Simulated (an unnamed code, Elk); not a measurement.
# Where the states of AgI lie

```cif
data_structure
_symmetry_space_group_name_H-M 'Fm-3m'
_symmetry_Int_Tables_number 225
_cell_length_a 6.0670
_cell_length_b 6.0670
_cell_length_c 6.0670
_cell_angle_alpha 90.000
_cell_angle_beta 90.000
_cell_angle_gamma 90.000
_cell_volume 223.32
loop_
_atom_site_label
_atom_site_type_symbol
_atom_site_symmetry_multiplicity
_atom_site_Wyckoff_symbol
_atom_site_fract_x
_atom_site_fract_y
_atom_site_fract_z
_atom_site_occupancy
Ag1 Ag 4 a 0.00000 0.00000 0.00000 1
I1 I 4 b 0.50000 0.00000 0.00000 1
```

The runs use the primitive cell with vectors (0.000, 3.034, 3.034), (3.034, 0.000, 3.034), (3.034, 3.034, 0.000) Å, to which the k mesh refers.

The cell is COD entry 1509386, as deposited and not checked against the literature; nothing was relaxed.

Spin–orbit coupling is left out, though it moves levels of the heavy atoms by tenths of an eV or more.

Computed with Elk 11.2.3 with local patches, DFT, TB-mBJ exchange potential with LDA correlation, all-electron APW+lo, Dirac cores, scalar-relativistic bands.

Settings: a Γ-centred 7×7×7 k mesh, Fermi–Dirac smearing of 0.0136 eV, R·Kmax = 8 on the mean sphere radius, lmax = 10, no spin polarisation; the energy settled, though the test on the potential was never met; the unnamed code's LAPW agrees with Elk's plain run of this crystal within 0.15 eV in the gap (where the two part, Elk's levels and gaps are left out).

States per eV and cell, averaged over 0.6 eV, from -5.1 to 4.0 eV, with energies (bin centres) from the valence-band top; empty bins are left out. The partial columns, the largest 5 alone, are parts inside the muffin-tin spheres by angular momentum, or the part between the spheres (interstitial), summed over atoms of an element.

```tsv
E (eV)	total	Ag d	I p	interstitial	Ag s	Ag p
-4.9	0.06	0.01	0.02	0.02	0.00	0.00
-4.3	2.08	0.50	0.72	0.72	0.10	0.02
-3.7	5.34	2.60	1.38	1.24	0.05	0.05
-3.2	3.67	2.50	0.54	0.57	0.01	0.02
-2.6	7.42	6.60	0.24	0.51	0.03	0.01
-2.0	3.33	2.00	0.70	0.49	0.07	0.03
-1.4	2.37	0.90	0.90	0.48	0.02	0.05
-0.9	2.16	0.77	0.89	0.42	0.02	0.03
-0.3	1.23	0.44	0.54	0.22	0.00	0.01
0.3	0.02	0.01	0.01	0.00	0.00	0.00
2.6	0.11	0.00	0.00	0.05	0.04	0.00
3.2	0.35	0.00	0.02	0.15	0.12	0.01
3.8	0.76	0.01	0.08	0.32	0.25	0.03
```

Task: Where is the centre of the filled Ag d states between -15 eV and the top of the filled states?

Result: -2.65 eV from the valence-band top.

Run times: 3 timed runs behind this (inputs of 2 atoms; 1 unconverged or failed), each on one thread of Arm Neoverse V1 (where recorded). For example: unnamed code, 18 s. Some hosts were shared, and the unnamed code was a development build.
